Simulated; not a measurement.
Input for the program (plane-wave DFT, PAW):

```yaml
crystal:
  lattice:
    - [5.757747, 0.27026, 0.029966]
    - [0.297139, 5.514977, -0.821008]
    - [0.046124, -0.671249, 5.527209]
  atoms:
    - { symbol: Li, position: [0.3083169691, 0.2010578943, 0.6837746937] }
    - { symbol: Li, position: [0.439829965, 0.1753634886, 0.110570362] }
    - { symbol: Li, position: [0.2241434002, 0.633416141, 0.2084682101] }
    - { symbol: Li, position: [0.0698871296, 0.0546828165, 0.1917280724] }
    - { symbol: Zr, position: [0.6524233213, 0.8168696635, 0.4575617478] }
    - { symbol: Zr, position: [0.800206156, 0.4298610215, 0.9342826053] }
    - { symbol: O, position: [0.6264501972, 0.1222025946, 0.7758160275] }
    - { symbol: O, position: [0.7873281314, 0.5823374641, 0.6572085492] }
    - { symbol: O, position: [0.3489298641, 0.9876065927, 0.3545615677] }
    - { symbol: O, position: [0.5434034377, 0.4976672781, 0.2115548883] }
    - { symbol: O, position: [0.8983926728, 0.7873983876, 0.1998827961] }
    - { symbol: O, position: [0.1169326138, 0.2779738412, 0.9858961962] }
basis:
  ecutwfc: 420
kpoints:
  mp_grid: { grid: [4, 4, 4] }
hamiltonian:
  xc: pbe
scf:
  occupations: { method: gaussian, width: 0.02 }
  n_extra_bands: 8
output:
  forces: true
  stress: true
  eigenvalues: true
  populations: true
  dos:
    method: { smearing: { sigma: 0.1, scheme: gaussian } }
    projected: true
    de: 0.02
```

Launched with
```bash
dft run input.yaml --threads 2 --pin off --max-ram 4096MiB --backend cpu --events-out ev --progress --plain --runs-dir out
```

Level of theory: DFT PBE, scalar-relativistic, plane waves, PAW.

Abridged output:

```
scf.n_extra_bands = 8 over 36 filled bands (N_el = 72.0): the run solves 44 bands
Pseudopotentials: kind: paw
Pseudopotential: Li, paw, valence charge 3, recommended cutoff 420 eV (normal)
Pseudopotential: Zr, paw, valence charge 12, recommended cutoff 420 eV (normal)
Pseudopotential: O, paw, valence charge 6, recommended cutoff 420 eV (normal)
Functional definition: PBE
Crystal: 12 atoms, lattice volume = 171.869 Å³
Basis set: ecut = 420 eV, 3381 PW (Γ), exchange–correlation on 80×80×80 points (8 copies of the dense FFT grid, shifted against one another)
Bands: 44, of which v1, the nominal top of the filled ones, is band 36 counted from 1 (35 counted from 0)
Symmetry: 1 space group operations
Space group: P1 (ITA 1), of the structure as read, at distance tolerance 5.6e-5 Å
k-points: 36 of 64 (time reversal used)
Initial density: superposition of atomic densities (neutral atoms: chi_scale 0, normalization atom), corrected by the library's trained network
Initial wavefunctions: pseudopotential atomic-orbital guess
Functional: x = pbe(κ = 0.804, μ = 0.21951497), c = pbe(β = 0.06672455)
SCF iter   1: F=—  HF=-12607.246585 eV  |F-HF|=—  |Δ(HF+E_count)|=         —  Δρ=2.79e-3  dr2=1.16e-2  ethr=1.77e-3  ⟨swp⟩=6.9  Hψ=6403  notcnv=0  defer=1
SCF iter   2: F=—  HF=-12607.247341 eV  |F-HF|=—  |Δ(HF+E_count)|=   7.56e-4  Δρ=1.46e-3  dr2=3.14e-3  ethr=1.61e-5  ⟨swp⟩=2.1  Hψ=3337  notcnv=0  defer=71
SCF iter   3: F=—  HF=-12607.249432 eV  |F-HF|=—  |Δ(HF+E_count)|=   2.09e-3  Δρ=8.13e-4  dr2=1.37e-3  ethr=4.36e-6  ⟨swp⟩=2.0  Hψ=2479  notcnv=0  defer=71
SCF iter   4: F=—  HF=-12607.250149 eV  |F-HF|=—  |Δ(HF+E_count)|=   7.17e-4  Δρ=2.14e-4  dr2=1.58e-4  ethr=1.90e-6  ⟨swp⟩=2.0  Hψ=2370  notcnv=0  defer=71
SCF iter   5: F=—  HF=-12607.250577 eV  |F-HF|=—  |Δ(HF+E_count)|=   4.28e-4  Δρ=8.34e-5  dr2=1.90e-5  ethr=2.19e-7  ⟨swp⟩=2.0  Hψ=2339  notcnv=0  defer=71
SCF iter   6: F=—  HF=-12607.250570 eV  |F-HF|=—  |Δ(HF+E_count)|=   6.42e-6  Δρ=9.96e-5  dr2=1.57e-5  ethr=2.64e-8  ⟨swp⟩=2.0  Hψ=2443  notcnv=0  defer=71
SCF iter   7: F=—  HF=-12607.250571 eV  |F-HF|=—  |Δ(HF+E_count)|=   2.33e-7  Δρ=2.02e-5  dr2=9.66e-7  ethr=2.18e-8  ⟨swp⟩=2.0  Hψ=2263  notcnv=0  defer=71
SCF iter   8: F=—  HF=-12607.250571 eV  |F-HF|=—  |Δ(HF+E_count)|=   8.26e-7  Δρ=7.94e-6  dr2=1.43e-7  ethr=1.34e-9  ⟨swp⟩=2.0  Hψ=2155  notcnv=0  defer=71
SCF iter   9: F=-12607.250571 eV  HF=-12607.250572 eV  |F-HF|=5.77e-8  |Δ(HF+E_count)|=   7.26e-8  Δρ=7.62e-6  dr2=9.19e-8  ethr=1.39e-10  ⟨swp⟩=9.6  Hψ=6181  notcnv=0
SCF 1 converged in 9 iterations: F = -12607.250571 eV  dr2 = 9.19e-8
SCF converged after 9 iterations
Free energy (F): -12607.250571 eV
Harris-Foulkes:  -12607.250572 eV  (|F-HF|=5.77e-8)
Internal energy: -12607.250571 eV  (E = F + TS)
E sigma→0 (E₀):  -12607.250571 eV
Fermi energy:    5.265829 eV
--- Per-component energies (eV) ---
  E_band       = -829.977027
  E_kinetic    = 1814.060956
  E_local      = -5734.022032  (includes V_loc(G=0)·N_el)
  E_nonlocal   = 308.104111
  E_hartree    = 2107.204970
  E_xc         = -815.361068
  E_vxc        = -1009.936681  (∫ρ·V_xc dr)
  E_paw        = -6938.409143  (= ΣΔE_a)
  E_vpaw       = -422.614495  (= ΣTr[D̂ρ^β])
  E_aug_tail   = 0.014746  (compensation charges beyond the density's cutoff)
  E_ewald      = -3348.843112
  E_smearing   =  0.000000  (= −TS)
--- Forces (eV/Å), atoms counted from 1 ---
  atom   1  Li    -0.00432312    -0.00101106     0.00338139
  atom   2  Li     0.00447885    -0.00890891    -0.00134463
  atom   3  Li    -0.01493259     0.01118211    -0.00232894
  atom   4  Li    -0.00800954    -0.00406641     0.00918082
  atom   5  Zr    -0.01104137     0.00731014    -0.01366534
  atom   6  Zr     0.00892123    -0.03168981    -0.03536084
  atom   7  O      0.00094392     0.02579920     0.01193662
  atom   8  O      0.01094162    -0.01729861     0.01366649
  atom   9  O     -0.01009734     0.00804436    -0.00397412
  atom  10  O      0.03038395     0.01276891     0.00193489
  atom  11  O      0.00073594     0.00253313     0.01941230
  atom  12  O     -0.00799555    -0.00461732    -0.00276088
--- Stress (GPa, compression-positive) ---
       -0.037298      -0.024444      -0.084691
       -0.024447      -0.020754       0.027923
       -0.084688       0.027921       0.132595
  P = ⅓ Tr σ = 0.0248 GPa (0.248 kbar)
--- Band table (eV; the first three rows and the last of 36) ---
  k-point 0: bands = ["-43.4501", "-43.3793", "-39.6756", "-39.5477", "-39.4784", "-39.2854", "-22.0480", "-21.8265", "-21.8175", "-21.6855", "-21.6180", "-21.4076", "-12.7176", "-12.3372", "-11.9383", "-11.8354", "-11.6683", "-11.4227", "0.0335", "0.4634", "0.6315", "0.7744", "0.8447", "1.1056", "1.3967", "1.4900", "1.7331", "1.8284", "2.2170", "2.3257", "2.3799", "2.6900", "2.8966", "2.9667", "3.2014", "3.5245", "7.0071", "8.3837", "8.6372", "8.9004", "9.1691", "9.4202", "9.7235", "10.1537"]
  k-point 1: bands = ["-43.4483", "-43.3811", "-39.6756", "-39.5475", "-39.4785", "-39.2855", "-22.0180", "-21.8772", "-21.7953", "-21.6603", "-21.6038", "-21.4544", "-12.5913", "-12.3687", "-11.9649", "-11.8646", "-11.7237", "-11.4042", "0.1925", "0.4674", "0.5881", "0.6790", "0.9509", "1.1650", "1.2192", "1.5754", "1.6777", "1.9785", "2.0714", "2.2439", "2.5421", "2.6588", "2.7884", "2.9866", "3.0663", "3.4726", "7.3956", "8.2823", "8.5786", "8.8606", "9.3014", "9.4049", "9.8958", "10.2805"]
  k-point 2: bands = ["-43.4464", "-43.3830", "-39.6755", "-39.5472", "-39.4787", "-39.2856", "-21.9829", "-21.9027", "-21.8021", "-21.6258", "-21.5723", "-21.5293", "-12.4083", "-12.3383", "-12.1825", "-11.8576", "-11.7323", "-11.3963", "0.2464", "0.3700", "0.7984", "0.8638", "0.9317", "1.0526", "1.3191", "1.4899", "1.6376", "1.7925", "1.9458", "2.2439", "2.5931", "2.7488", "2.7869", "2.8504", "3.0900", "3.4033", "7.6760", "8.4159", "8.5945", "8.8957", "9.3651", "9.5646", "9.8614", "10.1424"]
  k-point 35: bands = ["-43.4478", "-43.3815", "-39.6752", "-39.5472", "-39.4791", "-39.2856", "-22.0367", "-21.9035", "-21.7925", "-21.6699", "-21.6018", "-21.4041", "-12.5996", "-12.2905", "-11.9977", "-11.8728", "-11.7393", "-11.4022", "0.0568", "0.5151", "0.6701", "0.7920", "0.8802", "1.1279", "1.2385", "1.5609", "1.6465", "1.8738", "2.0627", "2.3276", "2.4579", "2.6247", "2.7535", "3.0509", "3.1643", "3.2001", "8.2038", "8.5327", "8.7325", "8.8403", "9.2051", "9.5212", "9.8499", "10.5074"]
--- Löwdin populations: 12 sites ---
  site symbol q [e]
     0     Li      2.2377
     1     Li      2.2620
     2     Li      2.2409
     3     Li      2.2419
     4     Zr     10.6331
     5     Zr     10.6578
     6      O      6.8451
     7      O      6.6791
     8      O      7.0479
     9      O      6.8434
    10      O      6.8370
    11      O      6.9773
  spilling = 0.006899 (of n_electrons = 72.000000)
```

The calculation finished and met its thresholds.

The run took 33 s on 2 threads of Arm Neoverse N1, with other jobs on the host, peak memory 0.53 GiB.